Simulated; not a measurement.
Task: a comparison of functionals at one structure of InP, space group P6_3mc, with the program, Python API. Give the script and its output. Use (first run): BLYP, PAW, cutoff 463 eV, 6×6×4 k-points, fixed occupations. The script varies functional: blyp, pbesol, lda.

```cif
data_structure
_symmetry_space_group_name_H-M 'P 1'
_symmetry_Int_Tables_number 1
_cell_length_a 4.1681
_cell_length_b 4.1681
_cell_length_c 6.8400
_cell_angle_alpha 90.000
_cell_angle_beta 90.000
_cell_angle_gamma 120.000
_cell_volume 102.91
loop_
_atom_site_label
_atom_site_type_symbol
_atom_site_fract_x
_atom_site_fract_y
_atom_site_fract_z
_atom_site_occupancy
In1 In 0.66667 0.33333 0.50020 1
In2 In 0.33333 0.66667 0.00020 1
P1 P 0.66667 0.33333 0.87480 1
P2 P 0.33333 0.66667 0.37480 1
```

The script, `inp.py`:
```python
# -*- coding: utf-8 -*-
'''Functional comparison for InP (totals differ with the potentials too).'''

import csv
import warnings

import dft as az


def main():
    warnings.simplefilter('ignore', az.DeckWarning)

    lattice = az.Lattice.of(
        (4.168111, 0.0, 0.0),
        (-2.084055, 3.60969, 0.0),
        (0.0, 0.0, 6.83999),
    )
    sites = [
        ('In', (2 / 3, 1 / 3, 0.500196)),
        ('In', (1 / 3, 2 / 3, 0.000196)),
        ('P', (2 / 3, 1 / 3, 0.874805)),
        ('P', (1 / 3, 2 / 3, 0.374805)),
    ]
    xtal = az.Crystal(lattice=lattice)
    for symbol, position in sites:
        xtal = xtal.atom(symbol, position)

    job = xtal.calculation()
    job = job.occupations('fixed')
    job = job.basis(17 * az.Ha).pseudopotentials('paw')
    job = job.kpoints(6, 6, 4)
    job = job.band_table()

    rows = []
    for value in ['blyp', 'pbesol', 'lda']:
        report = job.functional(value).run(threads=1).report
        rows.append((value, report['free_energy_ev'] / len(report['lattice']['sites']), report['n_iterations'], report['gap_by_band_count_ev'], report['n_kpoints']))

    with open('xc.csv', 'w', newline='') as handle:
        writer = csv.writer(handle)
        writer.writerow(['functional', 'F/atom (eV)', 'iterations', 'gap by band count (eV)', 'k-points'])
        writer.writerows([round(v, 5) if isinstance(v, float) else v for v in row] for row in rows)
    print(open('xc.csv').read())


if __name__ == '__main__':
    main()
```

`python inp.py` gives:
```text
functional,F/atom (eV),iterations,gap by band count (eV),k-points
blyp,-3187.01867,6,0.52953,21
pbesol,-3132.92496,7,0.5586,21
lda,-3091.75917,7,0.41863,21
```

What to keep in mind:
- Semilocal gaps usually lie well under measured ones.
- This cell is a computed structure, which may not be the phase found in nature.
- Levels are Kohn-Sham eigenvalues on this mesh, without spin-orbit coupling.
- Total energies of different functionals can't be compared; pressures, moments and gaps at this one structure can.
- Hardware and time: 8.5 s on 1 thread of Intel(R) Xeon(R) Processor @ 2.30GHz, with other jobs on the host, peak memory 0.5 GiB.
